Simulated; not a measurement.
# Zone-centre phonons of InP3: input and output

All numbers below come from an electronic-structure code, DFT PBE, scalar-relativistic, plane waves, PAW.

Launched with:
```bash
dft run input.yaml --threads 4 --pin off --max-ram 12288MiB --backend cpu --events-out ev --progress --plain --runs-dir out
```

Input (bare energies are in eV):
```yaml
crystal:
  lattice:
    - [3.7628437069, 2.1724788271, 3.3967662268]
    - [-3.7628437069, 2.1724788271, 3.3967662268]
    - [0.0, -4.3449576542, 3.3967662268]
  atoms:
    - { symbol: In, position: [0.2713452524, 0.2713452524, 0.2713452524] }
    - { symbol: In, position: [0.7286547476, 0.7286547476, 0.7286547476] }
    - { symbol: P, position: [0.7981238885, 0.2434210402, 0.7981238885] }
    - { symbol: P, position: [0.7981238885, 0.7981238885, 0.2434210402] }
    - { symbol: P, position: [0.2434210402, 0.7981238885, 0.7981238885] }
    - { symbol: P, position: [0.2018761115, 0.7565789598, 0.2018761115] }
    - { symbol: P, position: [0.7565789598, 0.2018761115, 0.2018761115] }
    - { symbol: P, position: [0.2018761115, 0.2018761115, 0.7565789598] }
basis:
  ecutwfc: 420
kpoints:
  mp_grid: { grid: [6, 6, 6] }
hamiltonian:
  xc: pbe
scf:
  occupations: { method: fermi_dirac, width: 0.15 }
output:
  eigenvalues: true
phonons:
  method: dfpt
  eigenvectors: true
```

The end of the output:
```
--- Phonons (Γ-DFPT): 4 representative perturbations + reference, on 112 of 216 k-points (Σ response iterations 12) ---
  k mesh reduced under 1 symmetry operation, with k and −k counted as one. Each operation leaves every solved perturbation unchanged. A smaller set is not used because it would not reduce the number of displacements ...
  ASR residual: 3.470e-5 → 0.000e0 eV/Å²; symmetrization residual: 4.883e-6 eV/Å²
  ASR residual per site (eV/Å²): 1.03e-5 1.03e-5 3.11e-5 3.47e-5 3.11e-5 3.11e-5 3.11e-5 3.47e-5
  Γ frequencies (cm⁻¹): 0.00 0.00 0.00 70.65 70.65 73.80 113.96 125.74 126.54 126.54 140.14 140.14 256.63 256.63 272.55 272.55 299.74 324.82 388.14 405.49 405.49 408.29 408.30 408.30
  non-analytic LO–TO correction: not included (Born effective charges unavailable; polar crystals: no LO–TO splitting at Γ)
```

It took 78 s on 4 threads of Arm Neoverse V2 (shared host), peak memory 2.6 GiB.

In a metal, frequencies and elastic constants depend on the k mesh and the smearing, soft modes and shear constants most.